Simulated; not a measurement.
Settings and field gradients in H3OF

Cell: a COD entry.

```cif
data_H3OF
_symmetry_space_group_name_H-M 'Pnma'
_symmetry_Int_Tables_number 62
_cell_length_a 6.2100
_cell_length_b 4.1720
_cell_length_c 6.1950
_cell_angle_alpha 90.000
_cell_angle_beta 90.000
_cell_angle_gamma 90.000
loop_
_atom_site_label
_atom_site_type_symbol
_atom_site_symmetry_multiplicity
_atom_site_Wyckoff_symbol
_atom_site_fract_x
_atom_site_fract_y
_atom_site_fract_z
H1 H 8 d 0.3960 0.4540 0.2620
H9 H 4 c 0.3070 0.2500 0.0530
O O 4 c 0.4113 0.2500 0.1755
F F 4 c 0.3510 0.7500 0.3779
```

One atom of each set is listed.

Reference run. Computed with an electronic-structure code: DFT, PBE, plane waves and PAW, scalar-relativistic, 420 eV cutoff, Γ-centred 4×5×4 k-points, Fermi–Dirac smearing 0.02 eV.

It gives V_zz (10²¹ V/m²) O -13.12 (η 0.05), F -6.37 (η 0.08), H9 2.66 (η 0.16), among others. Each of these runs changes the input as listed (caps on SCF iterations aside):

A. scf.n_extra_bands: not typed → 2; scf.initial_density.chi_scale: not typed → 0.0; hamiltonian.pseudopotentials: {kind: paw} → {kind: nc}
B. hamiltonian.xc: pbe → rpbe; scf.convergence.dr2_threshold: not typed → 1e-09

(1) How does each run end, and how far do the gradients move?

Answers

(1) 

```json
{"run": "A", "O V_zz (η)": "–", "F V_zz (η)": "–", "H9 V_zz (η)": "–", "largest change of a gradient tensor, all atoms": "–", "note": "refused: output.efg without hamiltonian.pseudopotentials.kind: paw|paw_fr|all_electron or hamiltonian.pseudopotentials.kind: all_electron — the all-electron EFG reconstruction …"}
{"run": "B", "O V_zz (η)": "-13.41 (0.05)", "F V_zz (η)": "-6.55 (0.08)", "H9 V_zz (η)": "2.63 (0.17)", "largest change of a gradient tensor, all atoms": "0.29", "note": "converged; another functional"}
```

Run B moves a gradient tensor by up to 0.29, on O (V_zz from -13.12 to -13.41); against its own size the tensor moves most on F among sites above 0.3 (by 0.18, V_zz from -6.37 to -6.55).

Run B changes hamiltonian.xc, scf.convergence.dr2_threshold together, so the table can't tell their shares apart.

On the reference run: At this cell the principal stresses reach 6 GPa in size with PBE, which can matter for small gradients. The largest force is 1.2 eV/Å, so the atoms aren't at the calculated equilibrium and relaxing them would move these values.
